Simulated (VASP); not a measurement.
Set up this calculation in VASP 6.6.1, as the native input.

| Quantity | Value |
| --- | --- |
| Task | single point |
| Functional | PBE |
| Potentials or basis | VASP PAW PBE potentials, release 64 (Ga_d, As) |
| Cutoff | 520 eV |
| k mesh | 12 × 12 × 6 |
| Occupations | gaussian, width 0.02 eV |
| Spin | no spin polarisation |
| Dipole correction | no |
| Further INCAR settings | ALGO = Fast; EDIFF = 1e-06; NBANDS = 26 |

The structure of GaAs lies in POSCAR:

```
GaAs
1.0
    4.1706778298      0.0000000000      0.0000000000
   -2.0853389149      3.6119129516      0.0000000000
    0.0000000000      0.0000000000      6.6143667074
Ga As
2 2
Direct
    0.3333333333      0.6666666667      0.9976098212
    0.6666666667      0.3333333333      0.4976098212
    0.3333333333      0.6666666667      0.3763901788
    0.6666666667      0.3333333333      0.8763901788
```

Measurements of this composition are mostly on another form, of space group No. 216.

The cell isn't the ideal one: biaxial strain in the a-b plane, c and atoms relaxed: +3.0 %.

These files were run (other wordings do the same):

INCAR

```
  PREC = Accurate
  ENCUT = 520
  EDIFF = 1E-6
  ISMEAR = 0
  SIGMA = 0.02
  LREAL = F
  LASPH = T
  NELM = 100
  ALGO = Fast
  ISIF = 2
  LWAVE = F
  LCHARG = T
  GGA = PE
  LELF = T
  LVHAR = T
  NBANDS = 26
```

KPOINTS

```
Automatic mesh
0
Gamma
  12 12 6
```

Potentials or basis: VASP PAW PBE potentials, release 64 (Ga_d, As).

Launch:

```bash
$ cat potpaw_PBE.64/Ga_d/POTCAR potpaw_PBE.64/As/POTCAR > POTCAR
$ mpirun -np 1 vasp_std > vasp.out
```

It gave:

| Property | Result |
| --- | --- |
| Pressure | -2.4 GPa |
| Band gap on the k mesh | 0.05 eV, direct |

It took 2.6 min on 1 thread of Intel(R) Xeon(R) Platinum 8559C (Emerald Rapids) (shared host), peak memory 0.33 GiB.
